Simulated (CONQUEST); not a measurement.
Runs of CONQUEST 1.3 on AlAs. The structure is cubic, space group F-43m (No. 216). Conventional cell: a = 5.661 Å, b = 5.661 Å, c = 5.661 Å, α = 90.00°, β = 90.00°, γ = 90.00°. Around As (site symmetry -43m) lie 4 Al at 2.45 Å. Al (site symmetry -43m) is surrounded by 4 As at 2.45 Å. 

```csv
task,level,potentials or basis,cell,gap on the mesh (eV),pressure (GPa),largest force (eV/Å)
single point,PBE,"PseudoDojo NC PBE, DZP, grid cutoff 150 Ha","atoms moved at random, drawn with an rms of 0.05 Å",1.22,3.3,0.69
single point,PBE,"PseudoDojo NC PBE, DZP, grid cutoff 100 Ha","atoms moved at random, drawn with an rms of 0.05 Å",1.22,3.3,0.68
single point,PBE,"PseudoDojo NC PBE, DZP, grid cutoff 200 Ha","atoms moved at random, drawn with an rms of 0.05 Å",1.22,3.3,0.68
single point,PBE,"PseudoDojo NC PBE, DZP, grid cutoff 120 Ha",as given,(a),3.2,-
single point,PBE,"PseudoDojo NC PBE, DZP, grid cutoff 120 Ha","atoms moved at random, drawn with an rms of 0.05 Å",1.22,3.3,0.68
single point,PBE,"PseudoDojo NC PBE, DZP, grid cutoff 300 Ha","atoms moved at random, drawn with an rms of 0.05 Å",1.22,3.3,0.68
```

Alike in all rows: no spin polarisation; k mesh 7 × 7 × 5; smearing fermi-dirac 0.05 eV.

Question: Estimate the missing entries.

Answer: (a) 1.40.

Caveats: an odd mesh through Γ misses points on the zone boundary, where band edges often lie; the basis of atomic orbitals isn't converged, which shifts pressures, moduli and gaps; the box holds several primitive cells, so bands are folded and the points are those of the box's own zone (some runs); the run breaks the cell's symmetry a little (some runs).

A k mesh can miss the band edges, and the runs leave out spin-orbit coupling on As.

Timing: 6 timed runs behind this (PBE single point) took 38 s to 1.8 min of wall time each (median 56 s), on one thread of Intel Xeon 6975P-C (Granite Rapids) or Intel Xeon Platinum 8488C (Sapphire Rapids). Launch command: `Conquest`. The hosts were shared with other jobs, which can slow a run.
